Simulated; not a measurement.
The system is SrNbO3.

```
Nb Sr O
1.0
     4.06969    0.00000    0.00000
     0.00000    4.06969    0.00000
     0.00000    0.00000    4.06969
Nb Sr O
1 1 3
Direct
  0.00000 0.00000 0.00000
  0.50000 0.50000 0.50000
  0.50000 0.00000 0.00000
  0.00000 0.00000 0.50000
  0.00000 0.50000 0.00000
```

The cell comes from a database or a generator and needn't be the stable form of this composition.

- Program: an electronic-structure code
- Task: relaxation of cell and atoms
- Functional: r2SCAN
- Potentials or basis: built-in PAW
- Cutoff: 500 eV (not typed: the program's choice for these potentials)
- k mesh: 7 × 7 × 7
- Occupations: fermi-dirac, width 0.05 eV
- Spin: no spin polarisation

At the start: volume 13.48 Å³/atom.

Q: How do energy, volume and symmetry change on relaxing?

A: It ends after 5 steps and the volume is 13.15 Å³/atom (-2.4 %); space group Pm-3m (No. 221, to 0.05 Å).

The path:
| step | energy change (eV) | largest force (eV/Å) | volume (Å³) |
| --- | --- | --- | --- |
| 1 | 0.0000 | 0.0000 | 67.40 |
| 2 | -0.0219 | 0.0000 | 65.29 |
| 3 | -0.0238 | 0.0000 | 65.79 |
| 4 | -0.0238 | 0.0000 | 65.77 |
| 5 | -0.0230 | 0.0000 | 65.77 |

Final structure:
```
Nb Sr O
1.0
     4.03648    0.00000    0.00000
     0.00000    4.03648    0.00000
     0.00000    0.00000    4.03648
Nb Sr O
1 1 3
Direct
  0.00000 0.00000 0.00000
  0.50000 0.50000 0.50000
  0.50000 0.00000 0.00000
  0.00000 0.00000 0.50000
  0.00000 0.50000 0.00000
```

Caveat: the plane-wave basis is chosen anew once the cell has moved, so the energies of steps on either side of that aren't comparable; an odd number of electrons without spin polarisation forces a metal; a magnetic or distorted state may lie lower; the PAW data sets come from PBE, with cores solved anew for the run's functional, which leaves a small shift of forces and pressure.

Time and hardware: a run of the r2SCAN cell relaxation behind this (5 atoms in its input) took 24 s on one thread of Intel Xeon at 2.3 GHz, with a peak memory of 0.53 GiB. Command: `dft run input.yaml --threads 1 --pin off --max-ram 3584MiB --backend cpu --events-out ev --progress --plain --runs-dir out`. The host was shared, so the time is rough. The program was a development build.
